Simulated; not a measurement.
**All-electron card of YCl**

```yaml
crystal:
  lattice:
    - [1.87615, 1.08320, 9.17500]
    - [-1.87615, 1.08320, 9.17500]
    - [0.00000, -2.16639, 9.17500]
  atoms:
    - { symbol: Y, position: [0.21683, 0.21683, 0.21683] }
    - { symbol: Y, position: [0.78317, 0.78317, 0.78317] }
    - { symbol: Cl, position: [0.38830, 0.38830, 0.38830] }
    - { symbol: Cl, position: [0.61170, 0.61170, 0.61170] }
```

Atoms are numbered in the order listed.

The cell is COD entry 4344519, as deposited and not checked against the literature; nothing was relaxed.

All numbers are computed: DFT, PBE, all-electron LAPW, scalar-relativistic; DFT, PBE, PAW with the program's default frozen-core files, scalar-relativistic.

For LAPW: a Γ-centred 8×8×8 k mesh, Fermi–Dirac smearing of 0.02 eV, basis error target 1 meV/atom, no spin polarisation. PAW takes a cutoff of 420 eV at this cell. The runs share mesh, smearing and spin set-up. Values come from LAPW unless marked.

| Property | Result |
| --- | --- |
| Pressure at this cell | 1.64 GPa |
| Band gap | none at this level of theory (metallic, semimetallic, or a small gap that the functional closes) |
| Stress xx, yy, zz (compression positive) | 0.90, 0.90, 3.13 GPa |
| Largest force | 0.186 eV/Å on Cl3 |
| Density of states at the Fermi level (0.2 eV bin) | 11.61 states/eV per cell |
| Löwdin charges (with 0.24 e of the cell spilling out of the atomic basis, so their sizes and signs hang on that basis) | Y1 0.36, Cl3 -0.24 e |
| Bader charges (from the PAW run) | Y1 +0.79, Cl3 -0.79 e |
| Volume per atom | 188.7 bohr³ |

Time and hardware: of two timed runs behind this (inputs of 4 atoms), the shorter took 40 s of wall time and the longer 86 s, on one thread (processor not recorded). The program was a development build.
